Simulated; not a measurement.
## Strain response of Sr₂N

Computed with DFT PBE, scalar-relativistic, plane waves, PAW. Settings: 420 eV cutoff, 12×12×2 k-mesh, Gaussian smearing of 0.10 eV, no spin polarisation.

Reference structure (relaxed):

```xyz
9
Lattice="3.8500 0.0000 0.0000 -1.9250 3.3342 0.0000 0.0000 0.0000 20.9203" Properties=species:S:1:pos:R:3 pbc="T T T"
Sr    0.0000    2.2228   19.5497
Sr    0.0000    0.0000   15.3175
Sr    0.0000    0.0000    5.6028
Sr    1.9250    1.1114    1.3706
Sr    1.9250    1.1114   12.5763
Sr    0.0000    2.2228    8.3440
N     0.0000    0.0000    0.0000
N     1.9250    1.1114    6.9734
N     0.0000    2.2228   13.9469
```

Deformation: c alone is stretched, the rest of the cell is held and the atoms relax, all within the symmetry that the strain leaves. Energies are extrapolated to zero smearing.

A cell with an odd number of electrons and no spin polarisation is a metal by construction and may be lower with spin.

```csv
strain (%),ΔE (meV/atom),a (Å),b (Å),c (Å)
-3.0,3.9,3.850,3.850,20.293
-2.0,1.7,3.850,3.850,20.502
-1.0,0.4,3.850,3.850,20.711
+0.0,0.0,3.850,3.850,20.920
+1.0,0.4,3.850,3.850,21.130
+2.0,1.5,3.850,3.850,21.339
+3.0,3.3,3.850,3.850,21.548
```

(1) What stiffness (1/V) d²E/dε² at zero strain does a cubic fit over all points give?

## Answers

(1) A cubic fit gives (1/V) d²E/dε² = 43 GPa at zero strain (the elastic constant along c at held a and b).

Wall-clock times with 9 atoms in the input, where recorded: PBE single point, 29 s; PBE relaxation (6 runs), 85 s to 1.9 min each. They ran on one thread (processor not recorded). This isn't a like-for-like benchmark. The program was a development build.
